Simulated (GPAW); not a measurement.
Runs of GPAW 26.7.0 on Ta2O5. The structure is orthorhombic, space group Pmmm (No. 47). The conventional cell has a = 3.677 Å, b = 3.897 Å, c = 6.217 Å, α = 90.00°, β = 90.00°, γ = 90.00°. Around Ta (site symmetry mmm) lie 6 O at 1.84 to 1.98 Å. Around Ta (site symmetry mmm) lie 6 O at 1.95 to 2.16 Å. O (site symmetry mmm) has 2 Ta at 1.95 Å as nearest neighbours. Around O (site symmetry mmm) lie 2 Ta at 1.84 Å. Around O (site symmetry mmm) lie 2 Ta at 1.95 Å. O (site symmetry mm2) has 3 Ta at 1.98 to 2.16 Å and 1 O at 2.25 Å as nearest neighbours. 

```csv
task,level,potentials or basis,cell,k mesh,cutoff (eV),convergence,supercell,supercell k mesh,displacement,relaxed first,gap on the mesh (eV),pressure (GPa),largest force (eV/Å)
single point,PBEsol,"PAW data sets generated in the run's folder for this functional, pw",as given,7 × 7 × 5,800,-,-,-,-,-,(a),3.3,0.83
phonons,LDA,"the program's PAW data sets (release 1.2.1) made for this functional, other valence, pw",atoms relaxed,6 × 6 × 4,680,density=1e-06 eigenstates=1e-09,1 × 1 × 1,6 × 6 × 4,0.01,ions,(b),7.6,-
band structure,PBEsol,"PAW data sets generated in the run's folder for this functional, pw",as given,5 × 5 × 3,800,-,-,-,-,-,(c),3.3,0.84
band structure,LDA,"the program's PAW data sets (release 1.2.1) made for this functional, pw",as given,5 × 5 × 3,800,-,-,-,-,-,0.36,-3.7,0.73
```

Alike in all rows: no spin polarisation; smearing fermi-dirac 0.05 eV.

Problem. Estimate the missing entries.

Solution. (a) 0.29; (b) 0.19; (c) 0.41.

Caveats: spin-orbit coupling is left out, which moves the levels of the heavy elements; the mesh misses the band edges, which the band path finds closer together (some runs); an odd mesh through Γ misses points on the zone boundary, where band edges often lie (some runs); the cell is more than 3 GPa from zero pressure, which shifts response properties (some runs); the cutoff is short for stress and forces, so pressures can be off by a GPa or more (some runs); some modes are imaginary (some runs); the LO-TO splitting is left out (some runs).

A k mesh can miss the band edges, and the runs leave out spin-orbit coupling on Ta.

Not every run made on this cell is shown here.

Wall times: PBEsol single point (7 atoms), 7.5 min; LDA band structure (7 atoms), 10 min; PBEsol band structure (7 atoms), 10 min; LDA phonon run, 38 min. They ran on one thread of Arm Neoverse N1 or Arm Neoverse V2. This isn't a like-for-like benchmark. The hosts were shared, so the times are rough.
